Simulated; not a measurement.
NbPd2:

```
Pd Nb
1.0
    -1.41761    1.97229    4.22047
     1.41761   -1.97229    4.22047
     1.41761    1.97229   -4.22047
Pd Nb
2 1
Cartesian
  0.0000 0.0000 2.8144
  0.0000 0.0000 5.6265
  0.0000 0.0000 0.0000
```

The cell comes from a database or a generator and needn't be the stable form of this composition.

- Program: an electronic-structure code
- Task: relaxation of cell and atoms
- Functional: revPBE
- Potentials or basis: built-in PAW
- Cutoff: 420 eV (not typed: the program's choice for these potentials)
- k mesh: 11 × 11 × 11
- Occupations: fermi-dirac, width 0.05 eV
- Spin: no spin polarisation

At the start: volume 15.73 Å³/atom.

**Question.** How do energy, volume and symmetry change on relaxing?

**Answer.** It ends after 5 steps and the volume is 16.13 Å³/atom (+2.5 %); space group Immm (No. 71, to 0.05 Å).

The path:
```csv
step,energy change (eV),largest force (eV/Å),volume (Å³)
1,0.0000,0.0655,47.20
2,-0.0170,0.0088,48.47
3,-0.0172,0.0005,48.38
4,-0.0172,0.0014,48.39
5,-0.0176,0.0014,48.39
```

Final structure:
```cif
data_structure
_symmetry_space_group_name_H-M 'P 1'
_symmetry_Int_Tables_number 1
_cell_length_a 4.9082
_cell_length_b 4.9082
_cell_length_c 4.9082
_cell_angle_alpha 146.053
_cell_angle_beta 132.303
_cell_angle_gamma 59.828
_cell_volume 48.39
loop_
_atom_site_label
_atom_site_type_symbol
_atom_site_fract_x
_atom_site_fract_y
_atom_site_fract_z
_atom_site_occupancy
Pd1 Pd 0.33423 0.33423 0.00000 1
Pd2 Pd 0.66577 0.66577 0.00000 1
Nb1 Nb 0.00000 0.00000 0.00000 1
```

Caveat: the plane-wave basis is chosen anew once the cell has moved, so the energies of steps on either side of that aren't comparable; the PAW data sets come from PBE, with cores solved anew for the run's functional, which leaves a small shift of forces and pressure.

Cost: the revPBE cell relaxation behind this (3 atoms in its input) took 38 s on 2 threads of Arm Neoverse V2, with a peak memory of 0.51 GiB. Command: `dft run input.yaml --threads 2 --pin off --max-ram 5632MiB --backend cpu --events-out ev --progress --plain --runs-dir out`. The host was shared, so the time is rough. The program was a development build.
